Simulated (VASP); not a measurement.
Set up this calculation in VASP 6.6.1, as the native input.

```yaml
Task: relaxation of cell and atoms
Functional: LDA
Potentials_or_basis: VASP PAW LDA potentials, release 64 (Ag, Bi_d, S, Cl)
Cutoff: 600 eV
k_mesh: 8 × 8 × 4
Occupations: gaussian, width 0.03 eV
Spin: no spin polarisation
Further_INCAR_settings: ALGO = Normal; EDIFF = 1e-06; IBRION = 2; EDIFFG = -0.01; NSW = 90; ISIF = 3
```

The structure of AgBiSCl2 lies in POSCAR:

```
AgBiSCl2
1.0
    1.9855000000     -6.8560000000      0.0000000000
    1.9855000000      6.8560000000      0.0000000000
    0.0000000000      0.0000000000      8.8240000000
Ag Bi S Cl
2 2 2 4
Direct
    0.0000000000      0.0000000000      0.5000000000
    0.0000000000      0.0000000000      0.0000000000
    0.7084850000      0.2915150000      0.2500000000
    0.2915150000      0.7084850000      0.7500000000
    0.0809700000      0.9190300000      0.2500000000
    0.9190300000      0.0809700000      0.7500000000
    0.6562200000      0.3437800000      0.5621500000
    0.3437800000      0.6562200000      0.0621500000
    0.3437800000      0.6562200000      0.4378500000
    0.6562200000      0.3437800000      0.9378500000
```

These files were run (other wordings do the same):

INCAR

```
SYSTEM = AgBiSCl2
ALGO = Normal ; EDIFF = 1E-6
EDIFFG = -0.01 ; ENCUT = 600
GGA = CA ; IBRION = 2
ISIF = 3 ; ISMEAR = 0
KPAR = 4 ; LASPH = .True.
LCHARG = .False. ; LREAL = .False.
LWAVE = .False. ; NELM = 80
NSW = 90 ; PREC = Accurate
SIGMA = 0.03
```

KPOINTS

```
k-points
0
Gamma
  8 8 4
  0 0 0
```

Potentials or basis: VASP PAW LDA potentials, release 64 (Ag, Bi_d, S, Cl).

The run is started by

```sh
$ cat potpaw_LDA.64/Ag/POTCAR potpaw_LDA.64/Bi_d/POTCAR potpaw_LDA.64/S/POTCAR potpaw_LDA.64/Cl/POTCAR > POTCAR
$ mpirun -np 4 vasp_std > vasp.out
```

It gave:

```
Relaxed volume                         : 22.30 Å³/atom
Relaxed cell                           : a = 6.882 Å, b = 6.882 Å, c = 8.565 Å, α = 90.00°, β = 90.00°, γ = 146.66°
Space group after relaxing (to 0.05 Å) : Cmcm (No. 63)
Energy gained by relaxing              : 25.7 meV/atom
Ionic steps                            : 17
Pressure after relaxing                : 0.0 GPa
Largest force after relaxing           : 0.005 eV/Å
Band gap on the k mesh                 : 0.97 eV, direct
```

Caveat: spin-orbit coupling is left out, which as a rule narrows the gap of such compounds by several tenths of an eV.

Run time: 56 min on 4 MPI ranks on Intel(R) Xeon(R) Platinum 8488C (Sapphire Rapids), with other jobs on the host, peak memory 1.1 GiB a rank.
